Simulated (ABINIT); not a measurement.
# NbRh (P1) in ABINIT: convergence with k mesh

Aim: find how far k mesh must go before the results for NbRh settle, at PBEsol. This setting moves, with any that are tied to it; all else stays.

Program: ABINIT 10.8.3 (patched build). These are calculated values, not measurements. Logs are shortened: lines on timing, memory, paths and dates and some standing lists are left out, and cuts for length are marked. The log counts tension as positive stress, the text compression.

## 1. The cell of the first run

The typed cell holds 2 atoms: a = 2.842 Å, b = 2.842 Å, c = 3.809 Å, α = 90.00°, β = 90.00°, γ = 90.00°.

The cell isn't the ideal one: atoms moved at random, drawn with an rms of 0.05 Å.

## 2. With k mesh 2 × 2 × 1

Input file run.abi:

```
# Pseudopotentials
pp_dirpath "./"
pseudos "Rh.GGA_PBE-JTH.xml, Nb.GGA_PBE-JTH.xml"

# Structure
acell 2.842 2.842 3.809 Angstrom
rprim
     1.0000000000     0.0000000000     0.0000000000
     0.0000000000     1.0000000000     0.0000000000
     0.0000000000     0.0000000000     1.0000000000
ntypat 2
znucl 45 41
natom 2
typat 1 2
xred
     0.4979650000     0.4939990000     0.5000780000
    -0.0011390000     0.0143270000    -0.0172680000
chkprim 0
chksymtnons 0
tolsym 1.0e-6

# Plane-wave basis
ecut 16.0
pawecutdg 32.0
pawxcdev 0

# k points
kptopt 1
ngkpt 2 2 1
nshiftk 1
shiftk 0.0 0.0 0.0

# Exchange and correlation
ixc -116133

# Bands and occupations
nband 19
occopt 6
tsmear 0.00367493

# SCF cycle
nstep 100
tolvrs 1.0e-9

# Output
iomode 3
prtwf 0
prtden 0
prteig 0
prtebands 0
enunit 1
```

Potentials or basis: JTH PAW PBE v2.0.

Launch:

```sh
$ abinit run.abi > log 2>&1
```

run.abo:

```text
.Version 10.8.3 of ABINIT
 Symmetries : space group P1 (#  1); Bravais aP (primitive triclinic)
================================================================================
 Values of the parameters that define the memory need of the present run
     intxc =       0    ionmov =       0      iscf =      17    lmnmax =      18
     lnmax =       6     mgfft =      27  mpssoang =       3    mqgrid =    3001
     natom =       2  nloc_mem =       2    nspden =       1   nspinor =       1
    nsppol =       1      nsym =       1    n1xccc =       1    ntypat =       2
    occopt =       6   xclevel =       2
       mpw =         322          nfft =       10800          nkpt =           4
 PAW method is used; the additional fine FFT grid is defined by:
   mgfftf=        40    nfftf =     36000
================================================================================
================================================================================

--------------------------------------------------------------------------------
------------- Echo of variables that govern the present computation ------------
--------------------------------------------------------------------------------
 -outvars: echo values of preprocessed input variables --------
            acell      5.3706016498E+00  5.3706016498E+00  7.1979668136E+00 Bohr
              amu      1.02905500E+02  9.29063800E+01
          chkprim           0
      chksymtnons           0
             ecut      1.60000000E+01 Hartree
           enunit           1
              ixc     -116133
         kptrlatt        2    0    0      0    2    0      0    0    1
          kptrlen      7.19796681E+00
            natom           2
            nband          19
            ngfft          20      20      27
          ngfftdg          30      30      40
             nkpt           4
            nstep         100
             nsym           1
           ntypat           2
           occopt           6
        pawecutdg      3.20000000E+01 Hartree
         pawxcdev           0
           prtden           0
        prtebands           0
           prteig           0
            prtwf           0
          spgroup           1
           tolsym      1.00000000E-06
           tolvrs      1.00000000E-09
           tsmear      3.67493000E-03 Hartree
            typat      1  2
           useylm           1
           xangst      1.4152165300E+00  1.4039451580E+00  1.9047971020E+00
                      -3.2370380000E-03  4.0717334000E-02 -6.5773812000E-02
            xcart      2.6743716506E+00  2.6530718444E+00  3.5995448482E+00
                      -6.1171152792E-03  7.6944609837E-02 -1.2429449094E-01
             xred      4.9796500000E-01  4.9399900000E-01  5.0007800000E-01
                      -1.1390000000E-03  1.4327000000E-02 -1.7268000000E-02
            znucl       45.00000   41.00000

================================================================================

 chkinp: Checking input parameters for consistency.

================================================================================
== DATASET  1 ==================================================================

--- !DatasetInfo
iteration_state: {dtset: 1, }
dimensions: {natom: 2, nkpt: 4, mband: 19, nsppol: 1, nspinor: 1, nspden: 1, mpw: 322, }
cutoff_energies: {ecut:  16.0, pawecutdg:  32.0, }
electrons: {nelect:   3.00000000E+01, charge:   0.00000000E+00, occopt:   6.00000000E+00, tsmear:   3.67493000E-03, }
meta: {optdriver: 0, ionmov: 0, optcell: 0, iscf: 17, paral_kgb: 0, }
...

 Real(R)+Recip(G) space primitive vectors, cartesian coordinates (Bohr,Bohr^-1):
 R(1)=  5.3706016  0.0000000  0.0000000  G(1)=  0.1861989  0.0000000  0.0000000
 R(2)=  0.0000000  5.3706016  0.0000000  G(2)=  0.0000000  0.1861989  0.0000000
 R(3)=  0.0000000  0.0000000  7.1979668  G(3)=  0.0000000  0.0000000  0.1389281
 Unit cell volume ucvol=  2.0761356E+02 bohr^3
 Angles (23,13,12)=  9.00000000E+01  9.00000000E+01  9.00000000E+01 degrees

[... 73 lines left out ...]
lattice_volume:   2.0761356E+02
convergence: {deltae:  3.214E-11, res2:  2.616E-10, residm:  1.172E-04, diffor: null, }
etotal    :  -1.69027454E+02
entropy   :   0.00000000E+00
fermie    :   6.14286523E-01
cartesian_stress_tensor: # hartree/bohr^3
- [  4.56843913E-04,   2.80728310E-07,   1.18297217E-06, ]
- [  2.80728310E-07,   5.46005285E-04,   2.75427273E-05, ]
- [  1.18297217E-06,   2.75427273E-05,   7.37513266E-04, ]
pressure_GPa:  -1.7068E+01
xred      :
- [  4.9796E-01,   4.9400E-01,   5.0008E-01, Rh]
- [ -1.1390E-03,   1.4327E-02,  -1.7268E-02, Nb]
cartesian_forces: # hartree/bohr
- [  4.86262045E-04,   1.12776761E-02,  -1.14925224E-02, ]
- [ -4.86262045E-04,  -1.12776761E-02,   1.14925224E-02, ]
force_length_stats: {min:   1.61090192E-02, max:   1.61090192E-02, mean:   1.61090192E-02, }
...

 Integrated electronic density in atomic spheres:
 ------------------------------------------------
 Atom  Sphere_radius  Integrated_density
    1        2.21251         14.98854361
    2        2.22094         10.22387721

================================================================================

 ----iterations are completed or convergence reached----

 Mean square residual over all n,k,spin=   17.523E-07; max=  11.722E-05
 reduced coordinates (array xred) for    2 atoms
       0.497965000000      0.493999000000      0.500078000000
      -0.001139000000      0.014327000000     -0.017268000000
 rms dE/dt=  5.9213E-02; max dE/dt=  8.2745E-02; dE/dt below (all hartree)
    1      -0.002486376570     -0.060399905531      0.082745446786
    2       0.002736662912      0.060735905675     -0.082700142751

 cartesian coordinates (angstrom) at end:
    1      1.41521653000000     1.40394515800000     1.90479710200000
    2     -0.00323703800000     0.04071733400000    -0.06577381200000

 cartesian forces (hartree/bohr) at end:
    1      0.00048626204499     0.01127767605056    -0.01149252239018
    2     -0.00048626204499    -0.01127767605056     0.01149252239018
 frms,max,avg= 9.3005466E-03 1.1492522E-02  -2.330E-05 -3.128E-05 -3.147E-06 h/b

 cartesian forces (eV/Angstrom) at end:
    1      0.02500459970545     0.57992141924143    -0.59096926222175
    2     -0.02500459970545    -0.57992141924143     0.59096926222175
 frms,max,avg= 4.7825333E-01 5.9096926E-01  -1.198E-03 -1.609E-03 -1.618E-04 e/A
 length scales=  5.370601649830  5.370601649830  7.197966813583 bohr
              =  2.842000000000  2.842000000000  3.809000000000 angstroms
 Fermi (or HOMO) energy (eV) =  16.71559   Average Vxc (eV)= -13.10119
 Eigenvalues (   eV  ) for nkpt=   4  k points:
 kpt#   1, nband= 19, wtk=  0.25000, kpt=  0.0000  0.0000  0.0000 (reduced coord)
 -62.51114  -39.01605  -30.97071  -30.09709  -30.09468  -14.94749  -14.67357  -14.66818
   8.47633   10.04840   10.78042   13.40211   13.42019   14.80111   15.35921   16.82863
  19.92533   19.98145   20.07803
 prteigrs : prtvol=0 or 1, do not print more k-points.

--- !EnergyTerms
iteration_state     : {dtset: 1, }
comment             : Components of total free energy in Hartree
kinetic             :  2.83917134706571E+01
hartree             :  2.97363732742289E+01
xc                  : -1.17217935700332E+01
Ewald energy        : -1.39449739928074E+02
psp_core            :  5.44449523989054E+00
local_psp           : -1.16416874965683E+02
PAW spherical_terms :  3.49880389451035E+01
internal            : -1.69027787533910E+02
'-kT*entropy'       :  3.30957789697162E-04
total_energy        : -1.69027456576121E+02
total_energy_eV     : -4.59947140706860E+03
...

--- !EnergyTermsDC
iteration_state     : {dtset: 1, }
comment             : '"Double-counting" decomposition of free energy'
band_energy         : -1.09096811888931E+01
Ewald energy        : -1.39449739928074E+02
psp_core            :  5.44449523989054E+00
xc_dc               : -2.69421805044335E+01
PAW spherical_terms :  2.82932110742788E+00
internal            : -1.69027785274082E+02
'-kT*entropy'       :  3.30957789697162E-04
total_energy_dc     : -1.69027454316293E+02
total_energy_dc_eV  : -4.59947134557555E+03
...

--- !EnergyTermsWithPAWCore
iteration_state     : {dtset: 1, }
comment             : 'Components of total free energy, including PAW core contributions'
Total energy        : -8.60002917866549E+03
Total energy DC     : -8.60002917640567E+03
Total energy (eV)   : -2.34018715707374E+05
Total energy DC (eV): -2.34018715645880E+05
...

 Cartesian components of stress tensor (hartree/bohr^3)
  sigma(1 1)=  4.56843913E-04  sigma(3 2)=  2.75427273E-05
  sigma(2 2)=  5.46005285E-04  sigma(3 1)=  1.18297217E-06
  sigma(3 3)=  7.37513266E-04  sigma(2 1)=  2.80728310E-07

-Cartesian components of stress tensor (GPa)         [Pressure= -1.7068E+01 GPa]
- sigma(1 1)=  1.34408120E+01  sigma(3 2)=  8.10335015E-01
- sigma(2 2)=  1.60640301E+01  sigma(3 1)=  3.48042430E-02
- sigma(3 3)=  2.16983894E+01  sigma(2 1)=  8.25931202E-03

== END DATASET(S) ==============================================================
================================================================================

 -outvars: echo values of variables after computation  --------
            acell      5.3706016498E+00  5.3706016498E+00  7.1979668136E+00 Bohr
           etotal     -1.6902745432E+02
            fcart      4.8626204499E-04  1.1277676051E-02 -1.1492522390E-02
                      -4.8626204499E-04 -1.1277676051E-02  1.1492522390E-02
           strten      4.5684391266E-04  5.4600528530E-04  7.3751326645E-04
                       2.7542727330E-05  1.1829721739E-06  2.8072830950E-07
           xangst      1.4152165300E+00  1.4039451580E+00  1.9047971020E+00
                      -3.2370380000E-03  4.0717334000E-02 -6.5773812000E-02
             xred      4.9796500000E-01  4.9399900000E-01  5.0007800000E-01
                      -1.1390000000E-03  1.4327000000E-02 -1.7268000000E-02
 Calculation completed.
```

Run time: 10 s. Hardware: 1 thread of Arm Neoverse V2, shared host; peak memory 0.09 GiB.

Results:

* Free energy: -4599.4713 eV
* Pressure: -17.1 GPa
* Largest force: 0.828 eV/Å
* Band gap on the k mesh: none (metal or under the smearing width)
* Valence electrons inside the program's atomic spheres: Rh 14.99; Nb 10.22

## 3. With k mesh 2 × 2 × 2

Edit run.abi of step 2 so:

```diff
@@ -28,3 +28,3 @@
 kptopt 1
-ngkpt 2 2 1
+ngkpt 2 2 2
 nshiftk 1
```

Potentials or basis: JTH PAW PBE v2.0.

Launch:

```sh
$ abinit run.abi > log 2>&1
```

Wall time 9.8 s (1 thread of Arm Neoverse V2, shared host); peak memory 0.09 GiB.

It converged, with:

```
Free energy                                           : -4597.8428 eV
Pressure                                              : -6.9 GPa
Largest force                                         : 0.518 eV/Å
Band gap on the k mesh                                : none (metal or under the smearing width)
Valence electrons inside the program's atomic spheres : Rh 15.04; Nb 10.24
```

## 4. With k mesh 4 × 4 × 3

Edit run.abi of step 3 so:

```diff
@@ -28,3 +28,3 @@
 kptopt 1
-ngkpt 2 2 2
+ngkpt 4 4 3
 nshiftk 1
```

Launch:

```sh
$ abinit run.abi > log 2>&1
```

Run time: 15 s. Hardware: 1 thread of Arm Neoverse V2, shared host; peak memory 0.1 GiB.

The run converged. Its results:

```yaml
Free_energy: -4597.7208 eV
Pressure: -0.4 GPa
Largest_force: 0.617 eV/Å
Band_gap_on_the_k_mesh: none (metal or under the smearing width)
Valence_electrons_inside_the_program's_atomic_spheres: Rh 14.94; Nb 10.15
```

## 5. With k mesh 5 × 5 × 4

Edit run.abi of step 4 so:

```diff
@@ -28,3 +28,3 @@
 kptopt 1
-ngkpt 4 4 3
+ngkpt 5 5 4
 nshiftk 1
```

Launch:

```sh
$ abinit run.abi > log 2>&1
```

It took 23 s on 1 thread of Arm Neoverse V2, shared host; peak memory 0.1 GiB.

The run converged. Its results:

```yaml
Free_energy: -4597.6880 eV
Pressure: 0.6 GPa
Largest_force: 0.695 eV/Å
Band_gap_on_the_k_mesh: none (metal or under the smearing width)
Valence_electrons_inside_the_program's_atomic_spheres: Rh 14.94; Nb 10.15
```

## 6. With k mesh 6 × 6 × 4

Edit run.abi of step 5 so:

```diff
@@ -28,3 +28,3 @@
 kptopt 1
-ngkpt 5 5 4
+ngkpt 6 6 4
 nshiftk 1
```

Potentials or basis: JTH PAW PBE v2.0.

Launch:

```sh
$ abinit run.abi > log 2>&1
```

It took 30 s on 1 thread of Arm Neoverse V2, shared host; peak memory 0.11 GiB.

Results (log left out):

```yaml
Free_energy: -4597.6434 eV
Pressure: 0.3 GPa
Largest_force: 0.666 eV/Å
Band_gap_on_the_k_mesh: none (metal or under the smearing width)
Valence_electrons_inside_the_program's_atomic_spheres: Rh 14.95; Nb 10.15
```

## 7. With k mesh 7 × 7 × 5

Edit run.abi of step 6 so:

```diff
@@ -28,3 +28,3 @@
 kptopt 1
-ngkpt 6 6 4
+ngkpt 7 7 5
 nshiftk 1
```

Launch:

```sh
$ abinit run.abi > log 2>&1
```

Wall time 45 s (1 thread of Arm Neoverse V2, shared host); peak memory 0.13 GiB.

The run converged. Its results:

```yaml
Free_energy: -4597.6434 eV
Pressure: -0.2 GPa
Largest_force: 0.664 eV/Å
Band_gap_on_the_k_mesh: none (metal or under the smearing width)
Valence_electrons_inside_the_program's_atomic_spheres: Rh 14.95; Nb 10.16
```

## 8. With k mesh 8 × 8 × 6

Edit run.abi of step 7 so:

```diff
@@ -28,3 +28,3 @@
 kptopt 1
-ngkpt 7 7 5
+ngkpt 8 8 6
 nshiftk 1
```

Launch:

```sh
$ abinit run.abi > log 2>&1
```

Run time: 62 s. Hardware: 1 thread of Arm Neoverse V2, shared host; peak memory 0.16 GiB.

Results (log left out):

- Free energy: -4597.6881 eV
- Pressure: -0.6 GPa
- Largest force: 0.609 eV/Å
- Band gap on the k mesh: none (metal or under the smearing width)
- Valence electrons inside the program's atomic spheres: Rh 14.95; Nb 10.16

## 9. With k mesh 10 × 10 × 8

Edit run.abi of step 8 so:

```diff
@@ -28,3 +28,3 @@
 kptopt 1
-ngkpt 8 8 6
+ngkpt 10 10 8
 nshiftk 1
```

Potentials or basis: JTH PAW PBE v2.0.

Launch:

```sh
$ abinit run.abi > log 2>&1
```

Run time: 2 min. Hardware: 1 thread of Arm Neoverse V2, shared host; peak memory 0.23 GiB.

The run converged. Its results:

```
Free energy                                           : -4597.6909 eV
Pressure                                              : -0.5 GPa
Largest force                                         : 0.624 eV/Å
Band gap on the k mesh                                : none (metal or under the smearing width)
Valence electrons inside the program's atomic spheres : Rh 14.95; Nb 10.16
```

## 10. With k mesh 12 × 12 × 9

Edit run.abi of step 9 so:

```diff
@@ -28,3 +28,3 @@
 kptopt 1
-ngkpt 10 10 8
+ngkpt 12 12 9
 nshiftk 1
```

Launch:

```sh
$ abinit run.abi > log 2>&1
```

Run time: 3.2 min. Hardware: 1 thread of Arm Neoverse V2, shared host; peak memory 0.33 GiB.

Results (log left out):

- Free energy: -4597.6847 eV
- Pressure: -0.3 GPa
- Largest force: 0.645 eV/Å
- Band gap on the k mesh: none (metal or under the smearing width)
- Valence electrons inside the program's atomic spheres: Rh 14.95; Nb 10.16

## 11. The series at a glance

| k mesh | energy less the tightest run (meV/atom) | pressure (GPa) | largest force (eV/Å) | SCF cycles | CPU time (s) | peak memory (GiB) |
| --- | --- | --- | --- | --- | --- | --- |
| 2 × 2 × 1 | -893.31 | -17.07 | 0.828 | 17 | 10 | 0.09 |
| 2 × 2 × 2 | -79.03 | -6.91 | 0.518 | 15 | 9.8 | 0.09 |
| 4 × 4 × 3 | -18.05 | -0.37 | 0.617 | 14 | 15 | 0.1 |
| 5 × 5 × 4 | -1.64 | 0.57 | 0.695 | 14 | 23 | 0.1 |
| 6 × 6 × 4 | 20.66 | 0.35 | 0.666 | 14 | 30 | 0.11 |
| 7 × 7 × 5 | 20.67 | -0.22 | 0.664 | 14 | 45 | 0.13 |
| 8 × 8 × 6 | -1.67 | -0.62 | 0.609 | 13 | 62 | 0.16 |
| 10 × 10 × 8 | -3.06 | -0.49 | 0.624 | 13 | 120 | 0.23 |
| 12 × 12 × 9 | 0.00 | -0.29 | 0.645 | 13 | 190 | 0.33 |

Not settled before the last step: the energy (to 1 meV/atom), the pressure (to 0.1 GPa), the largest force (to 0.005 eV/Å). Meshes of other sizes hit other points, so gaps and Fermi surfaces needn't settle smoothly. The tightest run that finished is the yardstick and may itself not be fully converged.

Caveats: the PAW data sets were made with another functional, which shifts forces and pressure a little.
